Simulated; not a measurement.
Work and stress of cleavage in InP

All numbers below come from DFT r2SCAN, scalar-relativistic, plane waves, PAW. The runs took a 500 eV cutoff, a Γ-centred 7×7×3 mesh and Gaussian smearing (0.05 eV). No spin polarisation. Energies are free energies at this smearing, counted from the undisturbed cell; pressure is positive in compression.

Reference structure (relaxed at this level):

```
CELL_PARAMETERS angstrom
2.95357 -2.95357 0.00000
2.95357 0.00000 -2.95357
5.90714 5.90714 5.90714
ATOMIC_POSITIONS crystal
In 0.00000 0.00000 0.79170
In 0.33333 0.33333 0.45837
In 0.66667 0.66667 0.12503
P 0.66667 0.66667 0.87503
P 0.00000 0.00000 0.54170
P 0.33333 0.33333 0.20837
```

The cut lies on the cell's a–b face, a (1 -1 1) plane (indices in the standard cell, whose axes needn't be the Cartesian ones shown) of area 15.11 Å², between layers 2.56 Å apart. Vector c is lengthened by d along the normal with the atoms' Cartesian places fixed: one unrelaxed cut a cell. The traction is positive where the two halves pull on each other.

| d (Å) | energy (J/m²) | traction (GPa) |
| --- | --- | --- |
| -0.30 | 0.49 | -39.6 |
| -0.15 | 0.10 | -14.6 |
| 0.00 | 0.00 | 0.0 |
| 0.25 | 0.17 | 11.4 |
| 0.50 | 0.51 | 14.7 |
| 0.75 | 0.88 | 14.5 |
| 1.00 | 1.22 | 12.9 |
| 1.50 | 1.77 | 8.8 |
| 2.00 | 2.10 | 4.9 |
| 3.00 | 2.38 | 1.2 |
| 4.50 | 2.46 | 0.2 |
| 6.00 | 2.48 | 0.1 |

What are the work of separation and the cleavage stress, and do they fit the universal binding curve?

The energy levels off near W ≈ 2.48 J/m² (the traction is down to 0.1 GPa), the energy of the two unrelaxed faces, 1.24 J/m² each on average. The largest sampled traction is 14.7 GPa at d = 0.50 Å, and a parabola through it and its two neighbours peaks at σ_max ≈ 15.1 GPa, d ≈ 0.61 Å. The curve E = W[1 − (1 + d/ℓ)exp(−d/ℓ)] peaks in traction at d = ℓ with σ_max = W/(eℓ); with 1 J/m² per Å = 10 GPa this W and σ_max give ℓ = 0.60 Å. A parabola through that curve at the same three d peaks at 0.62 Å, against 0.61 Å here, a fair fit. The cut parts unlike faces (P and In); in an ionic crystal that makes them polar, and the energy then depends on the thickness of the slab. The opened faces are metallic here, and spin polarisation, left out, could lower W. Real crystals break at far lower stress, because cracks concentrate it, and on the plane of lowest W, which needn't be this one.

The cut is rigid; relaxing the faces lowers these energies and usually the stresses.

The gap closes along the scan, which can put kinks into the curve.

Cost: 12 runs of about 5.8 core-minutes in all, on Intel Xeon Platinum 8175M (Skylake/Cascade Lake) (shared hosts).